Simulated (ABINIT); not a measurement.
# AlPt3 (Pm-3m) in ABINIT: further runs

The runs below take AlPt3 through single point, with RPBE, BLYP, AM05, revPBE.

Everything below comes from runs of ABINIT 10.8.3 (patched build). Logs are shortened: lines on timing, memory, paths and dates and some standing lists are left out, and cuts for length are marked. The log counts tension as positive stress, the text compression.

## 1. Starting point

It takes space group Pm-3m (No. 221, cubic). Conventional cell: a = 3.890 Å, b = 3.890 Å, c = 3.890 Å, α = 90.00°, β = 90.00°, γ = 90.00°. Around Pt (site symmetry 4/mmm) lie 8 Pt at 2.75 Å and 4 Al at 2.75 Å. Around Al (site symmetry m-3m) lie 12 Pt at 2.75 Å.

The cell comes from a database or a generator and needn't be the stable form of this composition.

## 2. Single point, RPBE

File run.abi:

```
# Pseudopotentials
pp_dirpath "./"
pseudos "Pt.GGA_PBE-JTH.xml, Al.GGA_PBE-JTH.xml"

# Structure
acell 7.3509056321 7.3509056321 7.3509056321
rprim
     1.0000000000     0.0000000000     0.0000000000
     0.0000000000     1.0000000000     0.0000000000
     0.0000000000     0.0000000000     1.0000000000
ntypat 2
znucl 78 13
natom 4
typat 1 1 1 2
xred
     0.5000000000     0.0000000000     0.5000000000
     0.5000000000     0.5000000000     0.0000000000
     0.0000000000     0.5000000000     0.5000000000
     0.0000000000     0.0000000000     0.0000000000

# Plane-wave basis
ecut 517.016339 eV
pawecutdg 38.0
pawxcdev 0

# k points
kptopt 1
ngkpt 7 7 7
nshiftk 1
shiftk 0.0 0.0 0.0

# Exchange and correlation
ixc 15

# Bands and occupations
nband 21
occopt 3
tsmear 0.05 eV

# SCF cycle
nstep 100
tolvrs 1.0e-9

# Output
iomode 3
prtwf 0
prtden 0
prteig 0
prtebands 0
```

Potentials or basis: JTH PAW PBE v2.0.

Launch:

```
abinit run.abi > log 2>&1
```

run.abo:

```text
.Version 10.8.3 of ABINIT
 Symmetries : space group Pm -3 m (#221); Bravais cP (primitive cubic)
================================================================================
 Values of the parameters that define the memory need of the present run
     intxc =       0    ionmov =       0      iscf =      17    lmnmax =      18
     lnmax =       6     mgfft =      30  mpssoang =       3    mqgrid =    3001
     natom =       4  nloc_mem =       2    nspden =       1   nspinor =       1
    nsppol =       1      nsym =      48    n1xccc =       1    ntypat =       2
    occopt =       3   xclevel =       2
       mpw =        1588          nfft =       27000          nkpt =          20
 PAW method is used; the additional fine FFT grid is defined by:
   mgfftf=        45    nfftf =     91125
================================================================================
================================================================================

--------------------------------------------------------------------------------
------------- Echo of variables that govern the present computation ------------
--------------------------------------------------------------------------------
 -outvars: echo values of preprocessed input variables --------
            acell      7.3509056321E+00  7.3509056321E+00  7.3509056321E+00 Bohr
              amu      1.95080000E+02  2.69815390E+01
             ecut      1.90000000E+01 Hartree
              ixc          15
         kptrlatt        7    0    0      0    7    0      0    0    7
          kptrlen      5.14563394E+01
            natom           4
            nband          21
            ngfft          30      30      30
          ngfftdg          45      45      45
             nkpt          20
            nstep         100
             nsym          48
           ntypat           2
           occopt           3
        pawecutdg      3.80000000E+01 Hartree
         pawxcdev           0
           prtden           0
        prtebands           0
           prteig           0
            prtwf           0
          spgroup         221
           tolvrs      1.00000000E-09
           tsmear      1.83746611E-03 Hartree
            typat      1  1  1  2
           useylm           1
           xangst      1.9449658687E+00  0.0000000000E+00  1.9449658687E+00
                       1.9449658687E+00  1.9449658687E+00  0.0000000000E+00
                       0.0000000000E+00  1.9449658687E+00  1.9449658687E+00
                       0.0000000000E+00  0.0000000000E+00  0.0000000000E+00
            xcart      3.6754528161E+00  0.0000000000E+00  3.6754528161E+00
                       3.6754528161E+00  3.6754528161E+00  0.0000000000E+00
                       0.0000000000E+00  3.6754528161E+00  3.6754528161E+00
                       0.0000000000E+00  0.0000000000E+00  0.0000000000E+00
             xred      5.0000000000E-01  0.0000000000E+00  5.0000000000E-01
                       5.0000000000E-01  5.0000000000E-01  0.0000000000E+00
                       0.0000000000E+00  5.0000000000E-01  5.0000000000E-01
                       0.0000000000E+00  0.0000000000E+00  0.0000000000E+00
            znucl       78.00000   13.00000

================================================================================

 chkinp: Checking input parameters for consistency.

================================================================================
== DATASET  1 ==================================================================

--- !DatasetInfo
iteration_state: {dtset: 1, }
dimensions: {natom: 4, nkpt: 20, mband: 21, nsppol: 1, nspinor: 1, nspden: 1, mpw: 1588, }
cutoff_energies: {ecut:  19.0, pawecutdg:  38.0, }
electrons: {nelect:   3.30000000E+01, charge:   0.00000000E+00, occopt:   3.00000000E+00, tsmear:   1.83746611E-03, }
meta: {optdriver: 0, ionmov: 0, optcell: 0, iscf: 17, paral_kgb: 0, }
...

 Exchange-correlation functional for the present dataset will be:
  GGA: RPBE functional - ixc=15
  Hammer, L. B. Hansen, and J. K. Norskov, PRB 59, 7413 (1999)

 Real(R)+Recip(G) space primitive vectors, cartesian coordinates (Bohr,Bohr^-1):
 R(1)=  7.3509056  0.0000000  0.0000000  G(1)=  0.1360377  0.0000000  0.0000000
 R(2)=  0.0000000  7.3509056  0.0000000  G(2)=  0.0000000  0.1360377  0.0000000
 R(3)=  0.0000000  0.0000000  7.3509056  G(3)=  0.0000000  0.0000000  0.1360377
 Unit cell volume ucvol=  3.9721217E+02 bohr^3
 Angles (23,13,12)=  9.00000000E+01  9.00000000E+01  9.00000000E+01 degrees

 Coarse grid specifications (used for wave-functions):

 getcut: wavevector=  0.0000  0.0000  0.0000  ngfft=  30  30  30
         ecut(hartree)=     19.000   => boxcut(ratio)=   2.07988
[... 77 lines left out ...]
pressure_GPa:   8.9595E+00
xred      :
- [  5.0000E-01,   0.0000E+00,   5.0000E-01, Pt]
- [  5.0000E-01,   5.0000E-01,   0.0000E+00, Pt]
- [  0.0000E+00,   5.0000E-01,   5.0000E-01, Pt]
- [  0.0000E+00,   0.0000E+00,   0.0000E+00, Al]
cartesian_forces: # hartree/bohr
- [ -0.00000000E+00,  -0.00000000E+00,  -0.00000000E+00, ]
- [ -0.00000000E+00,  -0.00000000E+00,  -0.00000000E+00, ]
- [ -0.00000000E+00,  -0.00000000E+00,  -0.00000000E+00, ]
- [ -0.00000000E+00,  -0.00000000E+00,  -0.00000000E+00, ]
force_length_stats: {min:   0.00000000E+00, max:   0.00000000E+00, mean:   0.00000000E+00, }
...

 Integrated electronic density in atomic spheres:
 ------------------------------------------------
 Atom  Sphere_radius  Integrated_density
    1        2.51622          8.68263762
    2        2.51622          8.68263762
    3        2.51622          8.68263762
    4        1.90363          0.69671351

================================================================================

 ----iterations are completed or convergence reached----

 Mean square residual over all n,k,spin=   21.542E-08; max=  47.147E-06
 reduced coordinates (array xred) for    4 atoms
       0.500000000000      0.000000000000      0.500000000000
       0.500000000000      0.500000000000      0.000000000000
       0.000000000000      0.500000000000      0.500000000000
       0.000000000000      0.000000000000      0.000000000000
 rms dE/dt=  0.0000E+00; max dE/dt=  0.0000E+00; dE/dt below (all hartree)
    1       0.000000000000      0.000000000000      0.000000000000
    2       0.000000000000      0.000000000000      0.000000000000
    3       0.000000000000      0.000000000000      0.000000000000
    4       0.000000000000      0.000000000000      0.000000000000

 cartesian coordinates (angstrom) at end:
    1      1.94496586868343     0.00000000000000     1.94496586868343
    2      1.94496586868343     1.94496586868343     0.00000000000000
    3      0.00000000000000     1.94496586868343     1.94496586868343
    4      0.00000000000000     0.00000000000000     0.00000000000000

 cartesian forces (hartree/bohr) at end:
    1     -0.00000000000000    -0.00000000000000    -0.00000000000000
    2     -0.00000000000000    -0.00000000000000    -0.00000000000000
    3     -0.00000000000000    -0.00000000000000    -0.00000000000000
    4     -0.00000000000000    -0.00000000000000    -0.00000000000000
 frms,max,avg= 0.0000000E+00 0.0000000E+00   0.000E+00  0.000E+00  0.000E+00 h/b

 cartesian forces (eV/Angstrom) at end:
    1     -0.00000000000000    -0.00000000000000    -0.00000000000000
    2     -0.00000000000000    -0.00000000000000    -0.00000000000000
    3     -0.00000000000000    -0.00000000000000    -0.00000000000000
    4     -0.00000000000000    -0.00000000000000    -0.00000000000000
 frms,max,avg= 0.0000000E+00 0.0000000E+00   0.000E+00  0.000E+00  0.000E+00 e/A
 length scales=  7.350905632100  7.350905632100  7.350905632100 bohr
              =  3.889931737367  3.889931737367  3.889931737367 angstroms
 Fermi (or HOMO) energy (hartree) =   0.35752   Average Vxc (hartree)=  -0.43934
 Eigenvalues (hartree) for nkpt=  20  k points:
 kpt#   1, nband= 21, wtk=  0.00292, kpt=  0.0000  0.0000  0.0000 (reduced coord)
  -0.03488    0.08775    0.13845    0.13845    0.13847    0.13847    0.13847    0.26564
   0.26564    0.26564    0.32225    0.32225    0.36095    0.36536    0.36536    0.36536
   0.37957    0.37957    0.37957    0.58512    0.62205
      occupation numbers for kpt#   1
   2.00000    2.00000    2.00000    2.00000    2.00000    2.00000    2.00000    2.00000
   2.00000    2.00000    2.00000    2.00000    0.26848    0.02774    0.02774    0.02774
   0.00001    0.00001    0.00001    0.00000    0.00000
 prteigrs : prtvol=0 or 1, do not print more k-points.

--- !EnergyTerms
iteration_state     : {dtset: 1, }
comment             : Components of total free energy in Hartree
kinetic             :  2.49573494807731E+01
hartree             :  9.90240005716412E+00
xc                  : -9.81380470998438E+00
Ewald energy        : -9.05393010319372E+01
psp_core            :  7.64542499984531E+00
local_psp           : -3.38011609819340E+01
PAW spherical_terms :  8.54904389871886E+00
internal            : -8.31000482873543E+01
'-kT*entropy'       : -8.57812467927076E-04
total_energy        : -8.31009060998222E+01
total_energy_eV     : -2.26129085327326E+03
...

--- !EnergyTermsDC
iteration_state     : {dtset: 1, }
comment             : '"Double-counting" decomposition of free energy'
band_energy         :  7.17857201530625E+00
Ewald energy        : -9.05393010319372E+01
psp_core            :  7.64542499984531E+00
xc_dc               : -8.45658450716955E+00
PAW spherical_terms :  1.07182466817079E+00
internal            : -8.31000638557844E+01
'-kT*entropy'       : -8.57812467927076E-04
total_energy_dc     : -8.31009216682523E+01
total_energy_dc_eV  : -2.26129127691183E+03
...

--- !EnergyTermsWithPAWCore
iteration_state     : {dtset: 1, }
comment             : 'Components of total free energy, including PAW core contributions'
Total energy        : -5.54857707492803E+04
Total energy DC     : -5.54857707648487E+04
Total energy (eV)   : -1.50984473901462E+06
Total energy DC (eV): -1.50984473943826E+06
...

 Cartesian components of stress tensor (hartree/bohr^3)
  sigma(1 1)= -3.04526868E-04  sigma(3 2)=  0.00000000E+00
  sigma(2 2)= -3.04526868E-04  sigma(3 1)=  0.00000000E+00
  sigma(3 3)= -3.04526868E-04  sigma(2 1)=  0.00000000E+00

-Cartesian components of stress tensor (GPa)         [Pressure=  8.9595E+00 GPa]
- sigma(1 1)= -8.95948978E+00  sigma(3 2)=  0.00000000E+00
- sigma(2 2)= -8.95948978E+00  sigma(3 1)=  0.00000000E+00
- sigma(3 3)= -8.95948978E+00  sigma(2 1)=  0.00000000E+00

== END DATASET(S) ==============================================================
================================================================================

 -outvars: echo values of variables after computation  --------
            acell      7.3509056321E+00  7.3509056321E+00  7.3509056321E+00 Bohr
           etotal     -8.3100921668E+01
            fcart     -0.0000000000E+00 -0.0000000000E+00 -0.0000000000E+00
                      -0.0000000000E+00 -0.0000000000E+00 -0.0000000000E+00
                      -0.0000000000E+00 -0.0000000000E+00 -0.0000000000E+00
                      -0.0000000000E+00 -0.0000000000E+00 -0.0000000000E+00
           strten     -3.0452686780E-04 -3.0452686780E-04 -3.0452686780E-04
                       0.0000000000E+00  0.0000000000E+00  0.0000000000E+00
           xangst      1.9449658687E+00  0.0000000000E+00  1.9449658687E+00
                       1.9449658687E+00  1.9449658687E+00  0.0000000000E+00
                       0.0000000000E+00  1.9449658687E+00  1.9449658687E+00
                       0.0000000000E+00  0.0000000000E+00  0.0000000000E+00
             xred      5.0000000000E-01  0.0000000000E+00  5.0000000000E-01
                       5.0000000000E-01  5.0000000000E-01  0.0000000000E+00
                       0.0000000000E+00  5.0000000000E-01  5.0000000000E-01
                       0.0000000000E+00  0.0000000000E+00  0.0000000000E+00
 Calculation completed.
```

Run time: 40 s. Hardware: 1 thread of Arm Neoverse V1, shared host; peak memory 0.14 GiB.

Results:

| Quantity | Value |
| --- | --- |
| Free energy | -2261.2913 eV |
| Pressure | 9.0 GPa |
| Band gap on the k mesh | none (metal or under the smearing width) |
| Valence electrons inside the program's atomic spheres | Pt 8.68; Al 0.70 |

Levels at points of the mesh, in eV from the Fermi level:
| k point | band 13 | band 14 | band 15 | band 16 | band 17 | band 18 | band 19 | band 20 |
| --- | --- | --- | --- | --- | --- | --- | --- | --- |
| (0.00, 0.00, 0.00) | 0.09 | 0.21 | 0.21 | 0.21 | 0.60 | 0.60 | 0.60 | 6.19 |

Caveat: the PAW data sets were made with another functional, which shifts forces and pressure a little. Spin-orbit coupling is left out, which matters for the levels of Pt.

[end of part 1 of 2]
